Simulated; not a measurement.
**LiF: stiffness from a series of strains**

```yaml
crystal:
  lattice:
    - [0.00000, 2.01400, 2.01400]
    - [2.01400, 0.00000, 2.01400]
    - [2.01400, 2.01400, 0.00000]
  atoms:
    - { symbol: Li, position: [0.00000, 0.00000, 0.00000] }
    - { symbol: F, position: [0.50000, 0.50000, 0.50000] }
```

Atom numbers follow the list: Li1, F2.

Conventional cell: a = 4.028 Å, b = 4.028 Å, c = 4.028 Å, α = 90.00°, β = 90.00°, γ = 90.00°. Li (atom 1) has 6 F at 2.01 Å as nearest neighbours. Around F (atom 2) lie 6 Li at 2.01 Å.

The cell is COD entry 1010990, as deposited and not checked against the literature; nothing was relaxed.

The calculation used an electronic-structure code, DFT, PBE, all-electron LAPW, scalar-relativistic.

Sampling and basis: a Γ-centred 10×10×10 k mesh, Fermi–Dirac smearing of 0.03 eV, basis error target 1 meV/atom, no spin polarisation.

The strain is applied along the Cartesian axes of the cell as listed (the other components stay zero). Fractional coordinates are held (clamped ions).

σ is the change of stress from the unstrained cell, whose pressure is 2.02 GPa (positive in compression); in σ tension is positive, so slopes are stress–strain coefficients at that pressure.

Only quantities that a quadratic follows smoothly over the whole series are listed; rougher ones are left out.

| εzz | σzz (GPa) | σxx (GPa) |
| --- | --- | --- |
| -0.0300 | -4.54 | -1.60 |
| -0.0100 | -1.34 | -0.51 |
| 0.0000 | 0.00 | 0.00 |
| 0.0100 | 1.19 | 0.49 |
| 0.0200 | 2.23 | 0.96 |
| 0.0300 | 3.16 | 1.40 |

Problem. Fit the series and read off the stiffness at zero strain.

Solution. Least-squares fits y = p0 + p1 x + p2 x² to the rows give σzz (GPa): p1 = 128, p2 = -770; σxx (GPa): p1 = 50, p2 = -110. So C11 = 128 GPa and C12 = 50 GPa, which gives B = (C11 + 2 C12)/3 = 76 GPa.

Problem. One run, at εzz = -0.0200, is withheld. Predict its row.

Solution. The fits give -2.87, -1.04; the run gave -2.85, -1.04.

Timing: 7 timed runs behind this (inputs of 2 atoms) took 3.6 to 8.8 s of wall time each (median 6.9 s), on one thread of Intel Xeon Platinum 8375C (Ice Lake), where recorded. Launch command of the longest: `dft run input.yaml --threads 1 --pin off --max-ram 3072MiB --backend cpu --events-out ev --progress --plain --runs-dir out`. Some hosts were shared, so the times are rough. The program was a development build.
